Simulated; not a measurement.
**BaSrO2 (R-3m), a sublattice moved along a line**

All numbers below come from DFT PBEsol, scalar-relativistic, plane waves, PAW. The runs took a 420 eV cutoff, a Γ-centred 9×9×9 mesh and Gaussian smearing (0.05 eV). No spin polarisation. Energies are free energies at this smearing, counted from the undisturbed cell; pressure is positive in compression.

The starting cell (as given, not relaxed at this level; it stands at -4.3 GPa, and it needn't be the usual structure):

```
CELL_PARAMETERS angstrom
1.91058 1.10307 6.25699
-1.91058 1.10307 6.25699
0.00000 -2.20615 6.25699
ATOMIC_POSITIONS crystal
Ba 0.00000 0.00000 0.00000
Sr 0.50000 0.50000 0.50000
O 0.75550 0.75550 0.75550
O 0.24450 0.24450 0.24450
```

Every Ba atom is moved by x along the Cartesian unit vector (0.000, 1.000, 0.000); the cell and all other atoms stay fixed.

| x (Å) | ΔE (meV/cell) |
| --- | --- |
| -0.1000 | 4.7 |
| -0.0500 | 1.1 |
| 0.0000 | 0.0 |
| 0.0750 | 2.6 |

Predict the force along x on the moved atoms (eV/Å) at each point.

```csv
x (Å),force along x on the moved atoms (eV/Å)
-0.1000,0.10
-0.0500,0.05
0.0000,0.00
0.0750,-0.07
```

Time and hardware: 4 of the runs behind this (PBEsol single point; inputs of 4 atoms) took 6.6 to 35 s of wall time each, on one thread (processor not recorded). The program was a development build.
